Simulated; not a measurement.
**Zn$_{2}$SeS: distorted cells**

Computed with DFT PBE, scalar-relativistic, plane waves, PAW.

Settings: cutoff 420 eV, Γ-centred mesh 8×8×6 on the computed 4-atom cell, Gaussian smearing of 0.02 eV; no spin polarisation.

Reference cell:

```yaml
crystal:
  lattice:
    - [3.90929, 0.00000, 0.00000]
    - [0.00000, 3.90929, 0.00000]
    - [0.00000, 0.00000, 5.52212]
  atoms:
    - { symbol: Zn, position: [0.50000, 0.00000, 0.76306] }
    - { symbol: Zn, position: [0.00000, 0.50000, 0.23694] }
    - { symbol: Se, position: [0.00000, 0.00000, 0.50000] }
    - { symbol: S, position: [0.50000, 0.50000, 0.00000] }
```

Each variant moves atoms of this cell by the vectors given, if any (Å), and then applies a symmetric strain (tensor components, Cartesian axes). The reference cell isn't relaxed at this level. Energies are per atom at zero smearing, counted from the lowest variant. Pressure is positive in compression.

1. no strain; moves: Zn1 (0.000, 0.000, 0.375)
2. strain (xx yy zz yz xz xy, %) 1.52 1.52 4.52 0.00 0.00 0.00; moves: Zn1 (0.000, 0.000, -0.141); Zn2 (0.000, 0.000, 0.141)
3. strain (xx yy zz yz xz xy, %) 1.47 1.47 -0.03 0.00 0.00 0.00; moves: Zn1 (0.000, 0.000, -0.141); Zn2 (0.000, 0.000, 0.141)
4. strain (xx yy zz yz xz xy, %) -2.46 -2.46 6.54 0.00 0.00 0.00; moves: Zn1 (0.000, 0.000, -0.212); Zn2 (0.000, 0.000, 0.212)

```csv
variant,ΔE (meV/atom),P (GPa),largest force (eV/Å),gap on mesh (eV),space group
1,85.8,3.82,2.62,0.93,Pmm2
2,6.2,-1.64,1.27,1.36,P-4m2
3,0.0,1.06,1.33,1.55,P-4m2
4,97.2,3.10,2.33,1.41,P-4m2
```

Cost: 4 timed runs behind this (PBE single point; inputs of 4 atoms) took 13 to 24 s of wall time each, on one thread (processor not recorded). Launch command: `dft run input.yaml --threads 1 --pin off --max-ram 1331MiB --backend cpu --events-out ev --progress --plain --runs-dir out`. The program was a development build.
